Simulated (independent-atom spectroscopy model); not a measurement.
Simulated for a thin specimen: atoms × partial cross section (first Born approximation, Dirac-Hartree-Slater continuum), single scattering, no white lines or giant resonances. Listed are K, p, d and f edges from 35 to 3200 eV; where a pair is split by more than 0.35 of the window only the lower edge is given, and overlap of windows is ignored. Conditions: 300 keV beam, collection semi-angle 10 mrad, window 100 eV.

Task: Which composition gives this spectrum?

```csv
edge (eV),relative intensity
66,100.0
284,6.9
853,6.6
```

In this model the signal per atom, relative to the largest, is 1.00 for the peak at 66, 0.206 for the peak at 284.

A. Ni₃C₂
B. Ni₂C
C. Ni₅C
D. Ni₃C

Result: D. Assignments: 66 Ni M2,3, 284 C K, 853 Ni L2,3. Intensity over signal per atom gives Ni 100.0/1.00 ≈ 100, C 6.9/0.206 ≈ 33, in the ratio 3 : 1.
